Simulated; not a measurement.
# AlRh: the effect of functional

AlRh:

```
CELL_PARAMETERS angstrom
2.91654 0.00000 0.00000
0.00000 2.91654 0.00000
0.00000 0.00000 2.91654
ATOMIC_POSITIONS crystal
Rh 0.50000 0.50000 0.50000
Al 0.00000 0.00000 0.00000
```

The cell comes from a database or a generator and needn't be the stable form of this composition.

The cell isn't the ideal one: volume scaled by 0.94.

Alike in all runs:

* Program: an electronic-structure code
* Task: single point
* Potentials or basis: all-electron LAPW, scalar-relativistic
* Basis error allowed: 0.001 eV/atom
* k mesh: 9 × 9 × 9
* Occupations: fermi-dirac, width 0.05 eV
* Spin: no spin polarisation

```tsv
functional	cutoff	pressure (GPa)
LDA	259 eV (chosen from the basis error)	7.9
PBEsol	259 eV (chosen from the basis error)	?
r2SCAN	258 eV (chosen from the basis error)	15.4
```

Q: What does the run with functional PBEsol give?

A: Pressure 13.5 GPa.

Wall-clock times with 2 atoms in the input: LDA single point, 6 s; PBEsol single point, 7.7 s; r2SCAN single point, 11 s. They ran on one thread of Intel Xeon at 2.7 GHz. This isn't a like-for-like benchmark. The hosts were shared, and the program was a development build.
